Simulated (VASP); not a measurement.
Set up this calculation in VASP 6.6.1, as the native input.

| Item | Value |
| --- | --- |
| Task | single point |
| Functional | PBE |
| Potentials or basis | VASP PAW PBE potentials, release 64 (Si, Ru_pv) |
| Cutoff | 520 eV |
| k mesh | 16 × 16 × 16 |
| Occupations | gaussian, width 0.15 eV |
| Spin | no spin polarisation |
| Dipole correction | no |
| Further INCAR settings | ALGO = Fast; EDIFF = 1e-06; NBANDS = 16 |

The structure of SiRu lies in POSCAR:

```
SiRu
1.0
    2.9359697289      0.0000000000      0.0000000000
    0.0000000000      2.9359697289      0.0000000000
    0.0000000000      0.0000000000      2.9359697289
Si Ru
1 1
Direct
    0.5000000000      0.5000000000      0.5000000000
    0.0000000000      0.0000000000      0.0000000000
```

The cell comes from a database or a generator and needn't be the stable form of this composition.

One way to write it, as run:

INCAR

```
SYSTEM = SiRu
  PREC = Accurate
  ENCUT = 520
  EDIFF = 1E-6
  ISMEAR = 0
  SIGMA = 0.15
  LREAL = .False.
  LASPH = .True.
  NELM = 100
  ALGO = Fast
  ISIF = 2
  LWAVE = .False.
  LCHARG = .False.
  GGA = PE
  NBANDS = 16
```

KPOINTS

```
Automatic mesh
0
Gamma
  16 16 16
  0 0 0
```

Potentials or basis: VASP PAW PBE potentials, release 64 (Si, Ru_pv).

Command:

```console
$ cat potpaw_PBE.64/Si/POTCAR potpaw_PBE.64/Ru_pv/POTCAR > POTCAR
$ mpirun -np 1 vasp_std > vasp.out
```

It gave:

- Pressure: 0.1 GPa
- Band gap on the k mesh: none (metal or under the smearing width)

It took 82 s on 1 thread of AMD EPYC 7R43 64-Core Processor (Zen 3) (shared host), peak memory 0.15 GiB.
